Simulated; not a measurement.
# SiTe2 (P-3m1): equation of state

Aim: energy against volume of SiTe2 in PBE, for its equilibrium volume and stiffness.

Everything below comes from runs of the program. Logs are shortened: lines on timing, memory, paths and dates and some standing lists are left out, and cuts for length are marked.

## 1. The structure

Symmetry: P-3m1, No. 164, trigonal system. Conventional cell: a = 3.800 Å, b = 3.800 Å, c = 7.079 Å, α = 90.00°, β = 90.00°, γ = 120.00°. Te (site symmetry 3m) is surrounded by 3 Si at 2.72 Å. Around Si (site symmetry -3m) lie 6 Te at 2.72 Å.

The cell comes from a database or a generator and needn't be the stable form of this composition.

## 2. Equation of state, PBE

Potentials or basis: all-electron LAPW, scalar-relativistic.

This step only gathers the single runs of the series.

Results:

```
Equilibrium volume                        : 29.87 Å³/atom
Bulk modulus at fixed shape and positions : 51 GPa
Pressure derivative of the bulk modulus   : 4.6
```

Energy against volume, from the lowest point:
```tsv
volume (Å³/atom)	energy (meV/atom)
27.745	27.52
28.336	13.65
28.926	4.78
29.516	0.39
30.107	0.00
30.697	3.21
31.287	9.63
```

Caveat: the cell was scaled at fixed shape and fractional positions, which overstates the stiffness of a crystal with free parameters, most of all of layers and chains; this functional lacks dispersion, which binds the layers, so the pressure and a relaxed spacing across them are unreliable. Spin-orbit coupling is left out, which matters for the levels of Te.

Time and hardware: the PBE equation of state behind this (3 atoms in its input) needed 66 s of wall time on 2 threads of Arm Neoverse V1. The host was shared, and the program was a development build.
